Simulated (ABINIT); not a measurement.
# Ti2O (P-3m1) in ABINIT: relaxation of cell and atoms with PBEsol

Aim: the relaxation of cell and atoms of Ti2O with PBEsol.

Everything below comes from runs of ABINIT 10.8.3 (patched build). Logs are shortened: lines on timing, memory, paths and dates and some standing lists are left out, and cuts for length are marked. The log counts tension as positive stress, the text compression.

## (1) Starting point

Symmetry: P-3m1, No. 164, trigonal system. Conventional cell: a = 2.919 Å, b = 2.919 Å, c = 4.713 Å, α = 90.00°, β = 90.00°, γ = 120.00°. Around Ti (site symmetry 3m) lie 3 O at 2.14 Å. O (site symmetry -3m) has 6 Ti at 2.14 Å as nearest neighbours.

## (2) Relaxation of cell and atoms, PBEsol

The input, run.abi:

```
# Pseudopotentials
pp_dirpath "./"
pseudos "Ti.GGA_PBE-JTH.xml, O.GGA_PBE-JTH.xml"

# Structure
acell 5.5168664482 5.5168664482 8.9062792254
rprim
     1.0000000000     0.0000000000     0.0000000000
    -0.5000000000     0.8660254038     0.0000000000
     0.0000000000     0.0000000000     1.0000000000
ntypat 2
znucl 22 8
natom 3
typat 1 1 2
xred
     0.3333333333     0.6666666667     0.7212600000
     0.6666666667     0.3333333333     0.2787400000
     0.0000000000     0.0000000000     0.0000000000
chkprim 0
chksymtnons 0
tolsym 1.0e-6

# Plane-wave basis
ecut 23.0
pawecutdg 45.0
pawxcdev 0

# k points
kptopt 1
ngkpt 10 10 6
nshiftk 1
shiftk 0.0 0.0 0.0

# Exchange and correlation
ixc -116133

# Bands and occupations
nband 19
occopt 3
tsmear 0.00183747

# SCF cycle
nstep 100
tolvrs 1.0e-9

# Output
iomode 3
prtwf 0
prtden 0
prteig 0
prtebands 0
enunit 1

# Relaxation
ionmov 22
ntime 60
tolmxf 0.0001
optcell 2
dilatmx 1.08
ecutsm 0.5
```

Potentials or basis: JTH PAW PBE v2.0.

On the command line:

```console
$ abinit run.abi > log 2>&1
```

run.abo:

```text
.Version 10.8.3 of ABINIT
 Symmetries : space group P-3 m 1 (#164); Bravais hP (primitive hexag.)
================================================================================
 Values of the parameters that define the memory need of the present run
     intxc =       0    ionmov =      22      iscf =      17    lmnmax =      18
     lnmax =       6     mgfft =      45  mpssoang =       3    mqgrid =    3001
     natom =       3  nloc_mem =       2    nspden =       1   nspinor =       1
    nsppol =       1      nsym =      12    n1xccc =       1    ntypat =       2
    occopt =       3   xclevel =       2
       mpw =        1573          nfft =       32805          nkpt =          72
 PAW method is used; the additional fine FFT grid is defined by:
   mgfftf=        60    nfftf =     77760
================================================================================
================================================================================

--------------------------------------------------------------------------------
------------- Echo of variables that govern the present computation ------------
--------------------------------------------------------------------------------
 -outvars: echo values of preprocessed input variables --------
            acell      5.5168664482E+00  5.5168664482E+00  8.9062792254E+00 Bohr
              amu      4.78800000E+01  1.59994000E+01
          chkprim           0
      chksymtnons           0
          dilatmx      1.08000000E+00
             ecut      2.30000000E+01 Hartree
           ecutsm      5.00000000E-01 Hartree
           enunit           1
           ionmov          22
                       outvar_i_n : Printing only first  50 k-points.
              ixc     -116133
                       outvar_i_n : Printing only first  50 k-points.
         kptrlatt       10    0    0      0   10    0      0    0    6
          kptrlen      5.34376754E+01
            natom           3
            nband          19
            ngfft          27      27      45
          ngfftdg          36      36      60
             nkpt          72
            nstep         100
             nsym          12
            ntime          60
           ntypat           2
                       prtocc : prtvol=0, do not print more k-points.
           occopt           3
          optcell           2
        pawecutdg      4.50000000E+01 Hartree
         pawxcdev           0
           prtden           0
        prtebands           0
           prteig           0
            prtwf           0
            rprim      1.0000000000E+00  0.0000000000E+00  0.0000000000E+00
                      -5.0000000000E-01  8.6602540380E-01  0.0000000000E+00
                       0.0000000000E+00  0.0000000000E+00  1.0000000000E+00
          spgroup         164
           tolmxf      1.00000000E-04
           tolsym      1.00000000E-06
           tolvrs      1.00000000E-09
           tsmear      1.83747000E-03 Hartree
            typat      1  1  2
           useylm           1
                       outvars : Printing only first  50 k-points.
           xangst     -3.2818862245E-16  1.6855163747E+00  3.3992983777E+00
                       1.4596999990E+00  8.4275818737E-01  1.3137016191E+00
                       0.0000000000E+00  0.0000000000E+00  0.0000000000E+00
            xcart     -6.2018661407E-16  3.1851643290E+00  6.4237429541E+00
                       2.7584332241E+00  1.5925821645E+00  2.4825362713E+00
                       0.0000000000E+00  0.0000000000E+00  0.0000000000E+00
             xred      3.3333333333E-01  6.6666666667E-01  7.2126000000E-01
                       6.6666666667E-01  3.3333333333E-01  2.7874000000E-01
                       0.0000000000E+00  0.0000000000E+00  0.0000000000E+00
            znucl       22.00000    8.00000

================================================================================

 chkinp: Checking input parameters for consistency.

================================================================================
== DATASET  1 ==================================================================

--- !DatasetInfo
iteration_state: {dtset: 1, }
dimensions: {natom: 3, nkpt: 72, mband: 19, nsppol: 1, nspinor: 1, nspden: 1, mpw: 1573, }
cutoff_energies: {ecut:  23.0, pawecutdg:  45.0, }
electrons: {nelect:   3.00000000E+01, charge:   0.00000000E+00, occopt:   3.00000000E+00, tsmear:   1.83747000E-03, }
[... 29 lines left out ...]
- pspini: atom type   2  psp file is ./O.GGA_PBE-JTH.xml
 Pseudopotential format is: paw10
 basis_size (lnmax)=  4 (lmn_size=  8), orbitals=   0   0   1   1
 Spheres core radius: rc_sph= 1.41465230
 Shapefunction is SIN type: shapef(r)=[sin(pi*r/rshp)/(pi*r/rshp)]**2
 Radius for shape functions =  1.20231231
 Compensation charge density is not taken into account in XC energy/potential

   1.66748892E+03                                ecore*ucvol(ha*bohr**3)
--------------------------------------------------------------------------------

================================================================================

=== [ionmov=22] Limited-memory Broyden-Fletcher-Goldfarb-Shanno method
================================================================================

--- Iteration: ( 1/60) Internal Cycle: (1/1)
--------------------------------------------------------------------------------

---SELF-CONSISTENT-FIELD CONVERGENCE--------------------------------------------
[... 942 lines left out ...]
 Difference of energy with previous step (new-old):
           Absolute (Ha)=-3.43091E-08
           Relative     =-2.57163E-10

 At Broyd/MD step   9, gradients are converged :
  max grad (force/stress) = 8.6731E-06 < tolmxf= 1.0000E-04 ha/bohr (free atoms)

================================================================================

 ----iterations are completed or convergence reached----

 Mean square residual over all n,k,spin=   23.950E-10; max=  23.000E-07
 reduced coordinates (array xred) for    3 atoms
       0.333333333333      0.666666666667      0.737564287303
       0.666666666667      0.333333333333      0.262435712697
      -0.000000000000     -0.000000000000      0.000000000000
 rms dE/dt=  2.9015E-05; max dE/dt=  6.1549E-05; dE/dt below (all hartree)
    1       0.000000000000      0.000000000000      0.000061549136
    2      -0.000000000000      0.000000000000     -0.000061549136
    3       0.000000000000      0.000000000000      0.000000000000

 cartesian coordinates (angstrom) at end:
    1     -0.00000000000000     1.70683818753949     3.48603822287773
    2      1.47816523053202     0.85341909376974     1.24038126744963
    3      0.00000000000000    -0.00000000000000     0.00000000000000

 cartesian forces (hartree/bohr) at end:
    1     -0.00000000000000    -0.00000000000000    -0.00000689113615
    2      0.00000000000000     0.00000000000000     0.00000689113615
    3     -0.00000000000000    -0.00000000000000    -0.00000000000000
 frms,max,avg= 3.2485127E-06 6.8911362E-06   0.000E+00  0.000E+00  0.000E+00 h/b

 cartesian forces (eV/Angstrom) at end:
    1     -0.00000000000000    -0.00000000000000    -0.00035435646856
    2      0.00000000000000     0.00000000000000     0.00035435646856
    3     -0.00000000000000    -0.00000000000000    -0.00000000000000
 frms,max,avg= 1.6704524E-04 3.5435647E-04   0.000E+00  0.000E+00  0.000E+00 e/A
 length scales=  5.586654909090  5.586654909165  8.931638392871 bohr
              =  2.956330461064  2.956330461104  4.726419490327 angstroms
 Fermi (or HOMO) energy (eV) =   9.47794   Average Vxc (eV)= -12.04661
 Eigenvalues (   eV  ) for nkpt=  72  k points:
 kpt#   1, nband= 19, wtk=  0.00167, kpt=  0.0000  0.0000  0.0000 (reduced coord)
 -47.46073  -47.32311  -24.25502  -23.56761  -23.56761  -23.47801  -23.47801  -23.45015
 -11.74627    1.57799    3.11313    3.11313    5.81943    9.46575    9.66340   10.03967
  10.03967   10.50249   10.50249
 prteigrs : prtvol=0 or 1, do not print more k-points.

--- !EnergyTerms
iteration_state     : {dtset: 1, itime: 9, icycle: 1, }
comment             : Components of total free energy in Hartree
kinetic             :  2.32030621704358E+01
hartree             :  2.47129576740247E+01
xc                  : -9.42847416016401E+00
Ewald energy        : -1.02710583307475E+02
psp_core            :  6.90712798187156E+00
local_psp           : -7.68489277529454E+01
PAW spherical_terms :  7.51342250857953E-01
internal            : -1.33413495143394E+02
'-kT*entropy'       : -2.98084144071448E-04
total_energy        : -1.33413793227538E+02
total_energy_eV     : -3.63037425805599E+03
...

--- !EnergyTermsDC
iteration_state     : {dtset: 1, itime: 9, icycle: 1, }
comment             : '"Double-counting" decomposition of free energy'
band_energy         : -1.60092175399572E+01
Ewald energy        : -1.02710583307475E+02
psp_core            :  6.90712798187156E+00
xc_dc               : -2.29923167441741E+01
PAW spherical_terms :  1.39149221341663E+00
internal            : -1.33413497396318E+02
'-kT*entropy'       : -2.98084144071448E-04
total_energy_dc     : -1.33413795480462E+02
total_energy_dc_eV  : -3.63037431936116E+03
...

--- !EnergyTermsWithPAWCore
iteration_state     : {dtset: 1, itime: 9, icycle: 1, }
comment             : 'Components of total free energy, including PAW core contributions'
Total energy        : -1.78087697469937E+03
Total energy DC     : -1.78087697695229E+03
Total energy (eV)   : -4.84601312151186E+04
Total energy DC (eV): -4.84601312764238E+04
...

 rms coord change=  7.6859E-03   atom, delta coord (reduced):
     1        0.000000000000      0.000000000000      0.016304287303
     2        0.000000000000      0.000000000000     -0.016304287303
     3       -0.000000000000     -0.000000000000      0.000000000000

 Cartesian components of stress tensor (hartree/bohr^3)
  sigma(1 1)=  6.43290169E-08  sigma(3 2)=  0.00000000E+00
  sigma(2 2)=  6.43279887E-08  sigma(3 1)=  0.00000000E+00
  sigma(3 3)=  8.67314029E-08  sigma(2 1)=  0.00000000E+00

-Cartesian components of stress tensor (GPa)         [Pressure= -2.1123E-03 GPa]
- sigma(1 1)=  1.89262502E-03  sigma(3 2)=  0.00000000E+00
- sigma(2 2)=  1.89259477E-03  sigma(3 1)=  0.00000000E+00
- sigma(3 3)=  2.55172597E-03  sigma(2 1)=  0.00000000E+00

== END DATASET(S) ==============================================================
================================================================================

 -outvars: echo values of variables after computation  --------
            acell      5.5866549091E+00  5.5866549092E+00  8.9316383929E+00 Bohr
           etotal     -1.3341379548E+02
            fcart     -3.2131872196E-29 -1.8551345062E-29 -6.8911361545E-06
                       6.4263744393E-29  3.7102690124E-29  6.8911361545E-06
                      -3.2131872196E-29 -1.8551345062E-29 -0.0000000000E+00
            rprim      1.0000000000E+00  0.0000000000E+00  0.0000000000E+00
                      -4.9999999999E-01  8.6602540379E-01  0.0000000000E+00
                       0.0000000000E+00  0.0000000000E+00  1.0000000000E+00
           strten      6.4329016898E-08  6.4327988679E-08  8.6731402948E-08
                       0.0000000000E+00  0.0000000000E+00  0.0000000000E+00
           xangst     -4.4637291794E-16  1.7068381875E+00  3.4860382229E+00
                       1.4781652305E+00  8.5341909377E-01  1.2403812674E+00
                       5.8584435106E-28 -1.3689390187E-27  0.0000000000E+00
             xred      3.3333333333E-01  6.6666666667E-01  7.3756428730E-01
                       6.6666666667E-01  3.3333333333E-01  2.6243571270E-01
                      -6.9177976733E-29 -5.3468806774E-28  0.0000000000E+00
 Calculation completed.
```

Run time: 8.8 min. Hardware: 1 thread of Arm Neoverse V2, shared host; peak memory 0.18 GiB.

What came out:

| Property | Result |
| --- | --- |
| Free energy | -3630.3743 eV |
| Relaxed volume | 11.92 Å³/atom |
| Relaxed cell | a = 2.956 Å, b = 2.956 Å, c = 4.726 Å, α = 90.00°, β = 90.00°, γ = 120.00° |
| Space group after relaxing (to 0.05 Å) | P-3m1 (No. 164) |
| Energy gained by relaxing | 34.8 meV/atom |
| Ionic steps | 9 |
| Pressure after relaxing | 0.0 GPa |
| Band gap on the k mesh | none (metal or under the smearing width) |
| Valence electrons inside the program's atomic spheres | Ti 10.28; O 4.58 |

Step by step:
```tsv
step	energy change (eV)	largest force (eV/Å)	pressure (GPa)	volume (Å³)
1	0.0000	1.3363	5.02	34.79
2	-0.0458	0.9995	1.69	35.32
3	-0.0980	0.1075	1.37	35.47
4	-0.1002	0.0270	0.68	35.62
5	-0.1025	0.0320	0.10	35.75
6	-0.1041	0.0362	-0.11	35.80
7	-0.1043	0.0082	-0.11	35.79
8	-0.1043	0.0010	-0.04	35.78
9	-0.1044	0.0004	0.00	35.77
```

Final structure:
```cif
data_structure
_symmetry_space_group_name_H-M 'P 1'
_symmetry_Int_Tables_number 1
_cell_length_a 2.9563
_cell_length_b 2.9563
_cell_length_c 4.7264
_cell_angle_alpha 90.000
_cell_angle_beta 90.000
_cell_angle_gamma 120.000
_cell_volume 35.77
loop_
_atom_site_label
_atom_site_type_symbol
_atom_site_fract_x
_atom_site_fract_y
_atom_site_fract_z
_atom_site_occupancy
Ti1 Ti 0.33333 0.66667 0.73756 1
Ti2 Ti 0.66667 0.33333 0.26244 1
O1 O 0.00000 0.00000 0.00000 1
```

Caveat: the PAW data sets were made with another functional, which shifts forces and pressure a little; semilocal functionals often make such compounds metallic where correlation or magnetic order opens a gap, which also shifts bond lengths.
